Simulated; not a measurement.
BaO₂: distorted cells

Level of theory: DFT PBE, scalar-relativistic, plane waves, PAW.

Cutoff 420 eV; k points 10×10×10 on the computed 3-atom cell (Γ-centred); Gaussian smearing, width 0.02 eV; no spin polarisation.

Reference cell:

```xyz
3
Lattice="-1.9008 1.9008 3.3893 1.9008 -1.9008 3.3893 1.9008 1.9008 -3.3893" Properties=species:S:1:pos:R:3 pbc="T T T"
Ba    0.0000    0.0000    0.0000
O     0.0000    0.0000    2.6484
O     0.0000    0.0000    4.1302
```

Each variant moves atoms of this cell by the vectors given, if any (Å), and then applies a symmetric strain (tensor components, Cartesian axes). The reference cell isn't relaxed at this level. Energies are per atom at zero smearing, counted from the lowest variant. Pressure is positive in compression.

1. strain (xx yy zz yz xz xy, %) -3.80 -3.80 5.20 0.00 0.00 0.00; moves: O2 (0.000, 0.000, -0.184); O3 (0.000, 0.000, 0.184)
2. strain (xx yy zz yz xz xy, %) -5.58 -3.26 -2.42 0.10 3.00 -0.11; moves: Ba1 (-0.003, -0.080, 0.153); O2 (-0.071, -0.037, -0.062); O3 (0.074, 0.117, -0.091)
3. no strain; moves: O3 (0.086, 0.123, 0.008)
4. strain (xx yy zz yz xz xy, %) 3.56 3.56 -5.44 0.00 0.00 0.00; moves: O2 (0.000, 0.000, -0.073); O3 (0.000, 0.000, 0.073)
5. no strain; moves: Ba1 (-0.172, 0.144, 0.006)

```
result  ΔE (meV/atom) P (GPa) largest force (eV/Å) gap on mesh (eV)
     A          411.7     1.45                  3.58              0.43
     B          191.6    20.64                  1.77              2.81
     C           53.6     1.92                  1.60              2.37
     D           17.6     4.35                  0.71              2.56
     E            0.0     2.95                  0.36              2.52
```

**Question.** Which variant gave which result?

**Answer.** A is 1, B is 2, C is 4, D is 5, E is 3.

Spin-orbit coupling is left out, which matters for the bands of heavy elements.

Time and hardware: 5 timed runs behind this (PBE single point; inputs of 3 atoms) took 2.2 to 19 s of wall time each (median 16 s), on one thread (processor not recorded). Launch command: `dft run input.yaml --threads 1 --pin off --max-ram 1331MiB --backend cpu --events-out ev --progress --plain --runs-dir out`. The program was a development build.
